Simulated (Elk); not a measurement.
**Band structure of I**

```xyz
1
Lattice="2.5383 -3.7066 0.0000 2.5383 3.7066 0.0000 -1.6209 0.0000 2.3811" Properties=species:S:1:pos:R:3 pbc="T T T"
I     1.7279    0.0000    1.1905
```

Structure from Materials Project entry mp-639751 (possibly hypothetical), not relaxed further.

Spin–orbit coupling is left out, though it moves levels of the heavy atoms by tenths of an eV or more.

All numbers below come from DFT, PBE, all-electron APW+lo, Dirac cores, scalar-relativistic bands in Elk 11.2.3 with local patches.

Settings: a Γ-centred 9×9×14 k mesh, Fermi–Dirac smearing of 0.0272 eV, R·Kmax = 8 on the mean sphere radius, lmax = 10, no spin polarisation; no run of a second program bears this one out, and levels, gaps and moments can depend on Elk's basis and start.

Points in fractions of the reciprocal vectors of this cell: Γ (0, 0, 0), A (0, 0, 0.5), I2 (-0.256, 0.256, 0.5), I (-0.744, -0.256, 0.5), M2 (-0.5, -0.5, 0.5), Y (-0.5, 0.5, 0), L2 (-0.5, 0, 0.5). The path joins them by straight lines in the order Γ–A–I2–I–M2–Γ–Y–L2–Γ; legs that retrace an earlier one aren't tabulated. Energies are in eV from the Fermi level.

Q: Is there a gap?

A: none: with an odd electron count and no spin polarisation the bands can't all be full, a metal in this set-up (spin order or a larger cell could open a gap).

Q: List the levels between -20 and 10 eV at the symmetry points.

A: 
Γ: -13.28, -1.31, -1.29, 4.32, 4.58, 8.10, 8.42
A: -10.30, -5.07, -0.73, 0.05, 5.44, 6.55
I2: -10.30, -5.07, -0.76, 0.01, 5.75, 7.19, 9.27, 9.99
I: -10.30, -5.07, -0.76, 0.01, 5.75, 7.19, 9.27, 9.99
M2: -10.29, -5.07, -0.74, 0.03, 5.43, 6.50
Y: -13.02, -3.29, -1.72, 4.12, 5.36
L2: -10.45, -5.24, -0.12, 0.57, 6.13, 8.40, 9.70

The Elk run behind this took 61 s (wall time) on one thread (processor not recorded). The command was `OMP_NUM_THREADS=1 elk`.
